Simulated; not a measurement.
NaH₄BrO₂: field gradients at two levels of theory

Cell: a computed structure from the Materials Project (it need not be an observed phase).

```cif
data_NaH4BrO2
_symmetry_space_group_name_H-M 'P2_1/c'
_symmetry_Int_Tables_number 14
_cell_length_a 6.6437
_cell_length_b 10.4712
_cell_length_c 6.8005
_cell_angle_alpha 90.000
_cell_angle_beta 113.446
_cell_angle_gamma 90.000
loop_
_atom_site_label
_atom_site_type_symbol
_atom_site_symmetry_multiplicity
_atom_site_Wyckoff_symbol
_atom_site_fract_x
_atom_site_fract_y
_atom_site_fract_z
Na Na 4 e 0.0131 0.6677 0.9567
H5 H 4 e 0.2348 0.9625 0.8652
H9 H 4 e 0.3648 0.0158 0.7350
H13 H 4 e 0.6415 0.7896 0.5846
H17 H 4 e 0.7746 0.5979 0.2228
Br Br 4 e 0.2993 0.8854 0.2102
O25 O 4 e 0.7834 0.0107 0.2803
O26 O 4 e 0.2085 0.3142 0.8221
```

One atom of each set is listed.

First run. Method: Kohn–Sham DFT, PBE, plane waves and PAW, scalar-relativistic, 420 eV cutoff, Γ-centred 4×2×4 k-points, Fermi–Dirac smearing 0.02 eV.

```csv
site,V_zz (10²¹ V/m²),η
Na,-0.61,0.63
H5,3.50,0.13
H9,3.52,0.12
H13,3.92,0.12
H17,3.42,0.13
Br,3.13,0.57
O25,-14.08,0.80
O26,-14.67,0.77
```

Second run. The same atoms and settings, except that the functional is r2SCAN and the cutoff is 500 eV.

Task: Given the first result, estimate the second.

Result: 

```tsv
site	V_zz	η	change of V_zz
Na	-0.62	0.65	-0.01
H5	3.41	0.13	-0.09
H9	3.43	0.13	-0.09
H13	3.83	0.12	-0.09
H17	3.34	0.13	-0.08
Br	2.84	0.55	-0.29
O25	-14.49	0.80	-0.41
O26	-15.06	0.77	-0.39
```

The largest change of V_zz is on O25, from -14.08 to -14.49. In per cent, |V_zz| changes by +1 on Na, -3 to -2 on H, -9 on Br, +3 on O (all sites that start above 0.5).

The lattice is static: at room temperature water may turn and average the couplings of its hydrogen.
For the second run: The largest force is 0.6 eV/Å, so the atoms aren't at the calculated equilibrium and relaxing them would move these values.

Run times: of two timed runs behind this (inputs of 32 atoms), the shorter took 95 s of wall time and the longer 2.8 min, on one thread of Arm Neoverse V1. Launch command: `dft run input.yaml --threads 1 --pin off --max-ram 2560MiB --backend cpu --events-out ev --progress --plain --runs-dir out`. The hosts were shared, and the program was a development build.
